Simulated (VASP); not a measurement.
# HfO2 (Fm-3m) in VASP: notebook

One crystal, HfO2, is run at these levels: PBEsol; tasks: single point, relaxation of cell and atoms.

Everything below comes from runs of VASP 6.6.1. Logs are shortened: lines on timing, memory, paths and dates and some standing lists are left out, and cuts for length are marked.

**1. The crystal as given**

It takes space group Fm-3m (No. 225, cubic). The conventional cell has a = 5.098 Å, b = 5.098 Å, c = 5.098 Å, α = 90.00°, β = 90.00°, γ = 90.00°. Hf (site symmetry m-3m) is surrounded by 8 O at 2.21 Å. O (site symmetry -43m) is surrounded by 4 Hf at 2.21 Å.

Measurements of this composition are mostly on another form, of space group No. 14.

**2. Single point, PBEsol (relaxed again under DFT PBEsol, scalar-relativistic, plane waves, PAW)**

Contents of INCAR:

```
SYSTEM = HfO2
ALGO = Fast
EDIFF = 1E-7
ENCUT = 520
GGA = PS
ISIF = 2
ISMEAR = 0
LASPH = .TRUE.
LCHARG = .FALSE.
LREAL = .FALSE.
LWAVE = .FALSE.
NBANDS = 18
NELM = 80
PREC = Accurate
SIGMA = 0.02
```

Contents of KPOINTS:

```
k-points
0
G
  8 8 8
  0 0 0
```

Contents of POSCAR:

```
HfO2
1.0
    0.0000000000      2.5219132554      2.5219132554
    2.5219132554      0.0000000000      2.5219132554
    2.5219132554      2.5219132554      0.0000000000
Hf O
1 2
Direct
    0.0000000000      0.0000000000      0.0000000000
    0.2500000000      0.2500000000      0.2500000000
    0.7500000000      0.7500000000      0.7500000000
```

Potentials or basis: VASP PAW PBE potentials, release 64 (Hf_pv, O).

The run is started by

```
$ cat potpaw_PBE.64/Hf_pv/POTCAR potpaw_PBE.64/O/POTCAR > POTCAR
$ mpirun -np 1 vasp_std > vasp.out
```

OUTCAR:

```text
SYSTEM = HfO2
   EDIFF = 1E-7
   ENCUT = 520
   GGA = PS
   ISIF = 2
   ISMEAR = 0
   LASPH = .TRUE.
   LREAL = .FALSE.
   NELM = 80
   PREC = Accurate

 ion  position               nearest neighbor table
   1  0.000  0.000  0.000-   2 2.18   3 2.18   3 2.18   3 2.18   3 2.18   2 2.18   2 2.18   2 2.18

   2  0.250  0.250  0.250-   1 2.18   1 2.18   1 2.18   1 2.18
   3  0.750  0.750  0.750-   1 2.18   1 2.18   1 2.18   1 2.18

  LATTYP: Found a face centered cubic cell.
 ALAT       =     5.0438265108

  Lattice vectors:

 A1 = (   0.0000000000,   2.5219132554,   2.5219132554)
 A2 = (   2.5219132554,   0.0000000000,   2.5219132554)
 A3 = (   2.5219132554,   2.5219132554,   0.0000000000)

Analysis of symmetry for initial positions (statically):
=====================================================================
 Subroutine PRICEL returns:
 Original cell was already a primitive cell.

 Routine SETGRP: Setting up the symmetry group for a
 face centered cubic supercell.

 Subroutine GETGRP returns: Found 48 space group operations
 (whereof 48 operations were pure point group operations)
 out of a pool of 48 trial point group operations.

The static configuration has the point symmetry O_h .

Analysis of symmetry for dynamics (positions and initial velocities):
=====================================================================
 Subroutine PRICEL returns:
 Original cell was already a primitive cell.

 Routine SETGRP: Setting up the symmetry group for a
 face centered cubic supercell.

 Subroutine GETGRP returns: Found 48 space group operations
 (whereof 48 operations were pure point group operations)
 out of a pool of 48 trial point group operations.

The dynamic configuration has the point symmetry O_h .

 Subroutine INISYM returns: Found 48 space group operations
 (whereof 48 operations are pure point group operations),
 and found     1 'primitive' translations

----------------------------------------------------------------------------------------

                                     Primitive cell

  volume of cell :      32.0790

  direct lattice vectors                    reciprocal lattice vectors
     0.000000000  2.521913255  2.521913255    -0.198262172  0.198262172  0.198262172
     2.521913255  0.000000000  2.521913255     0.198262172 -0.198262172  0.198262172
     2.521913255  2.521913255  0.000000000     0.198262172  0.198262172 -0.198262172

  length of vectors
     3.566523929  3.566523929  3.566523929     0.343400155  0.343400155  0.343400155

  position of ions in fractional coordinates (direct lattice)
[... 85 lines left out ...]
   IBRION =     -1    ionic relax: 0-MD 1-quasi-New 2-CG
   NFREE  =      0    steps in history (QN), initial steepest desc. (CG)
   ISIF   =      2    stress and relaxation
   ISYM   =      2    0-nonsym 1-usesym 2-fastsym
   POTIM  = 0.5000    time-step for ionic-motion
   TEBEG  =    0.0;   TEEND  =   0.0 temperature during run
   PSTRESS=    0.0 pullay stress
   NELECT =      22.0000    total number of electrons
   NUPDOWN=      -1.0000    fix difference up-down
   EMIN   =  10.00;   EMAX   =-10.00  energy-range for DOS
   EFERMI =   0.00;   METHOD = LEGACY
   ISMEAR =     0;   SIGMA  =   0.02  broadening in eV -4-tet -1-fermi 0-gaus
   EFERMI_NEDOS =   21; number of points for ismear=-14 and -15
   IALGO  =     68    algorithm
   IMIX   =      4    mixing-type and parameters
     AMIX     =   0.40;   BMIX     =  1.00
     AMIX_MAG =   1.60;   BMIX_MAG =  1.00
  volume/ion in A,a.u.               =      10.69        72.16
  Fermi-wavevector in a.u.,A,eV,Ry     =   1.443695  2.728189 28.358031  2.084256
  Thomas-Fermi vector in A             =   2.562074
   LORBIT       =      0    0 simple, 1 ext, 2 COOP (PROOUT), +10 PAW based schemes
   GGA     = PS    functional components
   LHFCALC =     F    Hartree Fock is set to
   AEXX    =    0.0000 exact exchange contribution
   IVDW    =     0    specifies the selected vdW correction
   LEPSILON=     F    determine dielectric tensor
   LRPA    =     F    only Hartree local field effects (RPA)
 non-spin polarized calculation
 RMM-DIIS sequential band-by-band and
 Gauss-broadening in eV      SIGMA  =   0.02
  energy-cutoff  :      520.00
  volume of cell :       32.08
 maximum number of plane-waves:       887
   NGX = 13   NGY = 13   NGZ = 13

 number of electron      21.9999993 magnetization

 Free energy of the ion-electron system (eV)
  ---------------------------------------------------
  ext. energy  EPLUGINS =         0.00000000
  ---------------------------------------------------
  free energy    TOTEN  =       -31.63239606 eV

  energy without entropy =      -31.63239606  energy(sigma->0) =      -31.63239606

 E-fermi :   4.3636     XC(G=0): -12.1878

 val. band max:        4.2652549566   @ k =   0.5000   0.5000   0.0000
 cond. band min:       7.9763479664   @ k =   0.5000   0.5000   0.0000
 fundamental gap:      3.7110930098
 Fermi energy:         4.3635903107

 k-point     1 :       0.0000    0.0000    0.0000
  band No.  band energies     occupation
      1     -25.2902      2.00000
      2     -25.2902      2.00000
      3     -25.2902      2.00000
      4     -14.5208      2.00000
      5     -11.3421      2.00000
      6      -1.2325      2.00000
[... 481 lines left out ...]
      5     -12.2570      2.00000
      6      -0.7127      2.00000
[... 10 lines left out ...]
     17      15.1723      0.00000
     18      17.4273      0.00000

 [... further k-points ...]

------------------------ aborting loop because EDIFF is reached ----------------------------------------

  FORCE on cell =-STRESS in cart. coord.  units (eV):
  Direction    XX          YY          ZZ          XY          YZ          ZX
  --------------------------------------------------------------------------------------
  -------------------------------------------------------------------------------------
  Total       -0.7459542     -0.7459542     -0.7459542      0.0000000      0.0000000      0.0000000
  in kB      -37.2565212    -37.2565212    -37.2565212      0.0000000      0.0000000      0.0000000
  external PRESSURE =     -37.2565212 kB  Pullay stress =       0.0000000 kB

 VOLUME and BASIS-vectors are now :
 -----------------------------------------------------------------------------
  energy-cutoff  :      520.00
  volume of cell :       32.08
      direct lattice vectors                 reciprocal lattice vectors
     0.000000000  2.521913255  2.521913255    -0.198262172  0.198262172  0.198262172
     2.521913255  0.000000000  2.521913255     0.198262172 -0.198262172  0.198262172
     2.521913255  2.521913255  0.000000000     0.198262172  0.198262172 -0.198262172

 POSITION                                       TOTAL-FORCE (eV/Angst)
 -----------------------------------------------------------------------------------
      0.00000      0.00000      0.00000         0.000000      0.000000      0.000000
      1.26096      1.26096      1.26096         0.000000      0.000000     -0.000000
      3.78287      3.78287      3.78287        -0.000000     -0.000000      0.000000
 -----------------------------------------------------------------------------------
    total drift:                                0.000000      0.000000      0.000000

  FREE ENERGIE OF THE ION-ELECTRON SYSTEM (eV)
  ---------------------------------------------------
  free  energy   TOTEN  =       -31.6323960561 eV

  energy  without entropy=      -31.6323960561  energy(sigma->0) =      -31.63239606
```

stdout:

```text
POSCAR found type information on POSCAR HfO
 POSCAR found :  2 types and       3 ions
 scaLAPACK will be used
 -----------------------------------------------------------------------------
|                                                                             |
|                                                                             |
|     You enforced a specific xc type in the INCAR file but a different       |
|     I HOPE YOU KNOW WHAT YOU ARE DOING!                                     |
|                                                                             |
 -----------------------------------------------------------------------------

 LDA part: xc-table for (Slater+PW92), standard interpolation
 POSCAR, INCAR and KPOINTS ok, starting setup
 FFT: planning ... GRIDC
 FFT: planning ... GRID_SOFT
 FFT: planning ... GRID
 WAVECAR not read
 entering main loop
```

Run time: 15 s. Hardware: 1 thread of AMD EPYC 9R45 (Zen 5), shared host; peak memory 0.13 GiB.

Results:

| Item | Value |
| --- | --- |
| Free energy | -31.6324 eV |
| Pressure | -3.7 GPa |
| Band gap on the k mesh | 3.71 eV, direct |

Caveat: the PAW data sets were made with another functional, which shifts forces and pressure a little; spin-orbit coupling is left out, which moves the levels of the heavy elements.

**3. Relaxation of cell and atoms, PBEsol**

Contents of INCAR:

```
SYSTEM = HfO2
PREC     = Accurate       ! precision mode
ENCUT    = 600            ! plane-wave cutoff, eV
EDIFF    = 1E-6           ! SCF threshold, eV
ISMEAR   = 0              ! smearing method
SIGMA    = 0.02           ! smearing width, eV
LREAL    = .FALSE.        ! projectors in reciprocal space
LASPH    = .TRUE.         ! aspherical terms in the spheres
NELM     = 80             ! most SCF steps
ALGO     = Fast           ! electronic algorithm
ISIF     = 3              ! what is computed and relaxed
LWAVE    = .FALSE.        ! write WAVECAR
LCHARG   = .FALSE.        ! write CHGCAR
GGA      = PS             ! functional
IBRION   = 2              ! ionic algorithm
NSW      = 70             ! ionic steps
EDIFFG   = -0.005         ! ionic threshold
```

Contents of KPOINTS:

```
Automatic mesh
0
G
  8 8 8
  0 0 0
```

Contents of POSCAR:

```
HfO2
1.0
    0.0000000000      2.5488057611      2.5488057611
    2.5488057611      0.0000000000      2.5488057611
    2.5488057611      2.5488057611      0.0000000000
Hf O
1 2
Direct
    0.0000000000      0.0000000000      0.0000000000
    0.2500000000      0.2500000000      0.2500000000
    0.7500000000      0.7500000000      0.7500000000
```

Potentials or basis: VASP PAW PBE potentials, release 64 (Hf_pv, O).

The run is started by

```
$ cat potpaw_PBE.64/Hf_pv/POTCAR potpaw_PBE.64/O/POTCAR > POTCAR
$ mpirun -np 1 vasp_std > vasp.out
```

It took 44 s on 1 thread of AMD EPYC 9R45 (Zen 5), shared host; peak memory 0.15 GiB.

The run converged. Its results:

```yaml
Free_energy: -31.6461 eV
Relaxed_volume: 10.53 Å³/atom
Relaxed_cell: a = 3.549 Å, b = 3.549 Å, c = 3.549 Å, α = 60.00°, β = 60.00°, γ = 60.00°
Space_group_after_relaxing_to_0.05_Å: Fm-3m (No. 225)
Energy_gained_by_relaxing: 19.0 meV/atom
Ionic_steps: 4
Pressure_after_relaxing: 0.0 GPa
Band_gap_on_the_k_mesh: 3.75 eV, direct
```

The path:
```
step  energy change (eV)  largest force (eV/Å)  pressure (GPa)  volume (Å³)
   1              0.0000                0.0000          -11.47        33.12
   2              0.0808                0.0000           22.04        29.47
   3             -0.0569                0.0000           -0.24        31.63
   4             -0.0570                0.0000            0.01        31.60
```

Final structure:
```
Hf O
1.0
     0.00000    2.50920    2.50920
     2.50920    0.00000    2.50920
     2.50920    2.50920    0.00000
Hf O
1 2
Direct
  0.00000 0.00000 0.00000
  0.25000 0.25000 0.25000
  0.75000 0.75000 0.75000
```

Levels at points of the mesh, in eV from the valence-band top:
```
           k point  band 8  band 9  band 10  band 11  band 12  band 13  band 14  band 15
(0.00, 0.00, 0.00)   -5.59   -0.63    -0.63    -0.63     3.85     3.85     5.89    10.81
(0.50, 0.00, 0.00)   -3.13   -2.84    -1.89    -1.89     4.63     4.63     7.25     8.94
(0.50, 0.50, 0.00)   -3.57   -1.60    -1.60     0.00     3.75     5.59     6.88     8.41
```

Caveat: the PAW data sets were made with another functional, which shifts forces and pressure a little; spin-orbit coupling is left out, which moves the levels of the heavy elements. PBEsol gaps usually lie below the measured ones, often by a third to a half.
